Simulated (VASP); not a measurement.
The system is SiC (Moissanite 3C).

```
Si C
1.0
     0.00000    2.17900    2.17900
     2.17900    0.00000    2.17900
     2.17900    2.17900    0.00000
Si C
1 1
Cartesian
  0.0000 0.0000 0.0000
  3.2685 3.2685 3.2685
```

| Item | Value |
| --- | --- |
| Program | VASP 6.6.1 |
| Task | relaxation of cell and atoms |
| Functional | revPBE |
| Dispersion | D3(BJ) |
| Potentials or basis | VASP PAW PBE potentials, release 64 (Si, C) |
| Cutoff | 600 eV |
| k mesh | 10 × 10 × 10 |
| Occupations | fermi-dirac, width 0.05 eV |
| Spin | no spin polarisation |

At the start: pressure -4.2 GPa; volume 10.35 Å³/atom.

How do energy, volume and symmetry change on relaxing?

Over 3 steps the energy falls by 2.7 meV/atom and the volume is 10.15 Å³/atom (-1.9 %); space group F-43m (No. 216, to 0.05 Å).

The path:
| step | energy change (eV) | largest force (eV/Å) | pressure (GPa) | volume (Å³) |
| --- | --- | --- | --- | --- |
| 1 | 0.0000 | 0.0000 | -4.25 | 20.69 |
| 2 | 0.0005 | 0.0000 | 4.77 | 19.88 |
| 3 | -0.0054 | 0.0000 | 0.00 | 20.29 |

Final structure:
```yaml
crystal:
  lattice:
    - [0.00000, 2.16482, 2.16482]
    - [2.16482, 0.00000, 2.16482]
    - [2.16482, 2.16482, 0.00000]
  atoms:
    - { symbol: Si, position: [0.00000, 0.00000, 0.00000] }
    - { symbol: C, position: [0.75000, 0.75000, 0.75000] }
```

Caveat: the PAW data sets were made with another functional, which shifts forces and pressure a little.

The revPBE+D3(BJ) cell relaxation behind this (2 atoms in its input) needed 38 s of wall time on one MPI rank of Intel Xeon Platinum 8259CL (Skylake/Cascade Lake). Command: `mpirun -np 1 vasp_std > vasp.out`. The host was shared with other jobs, which can slow a run.
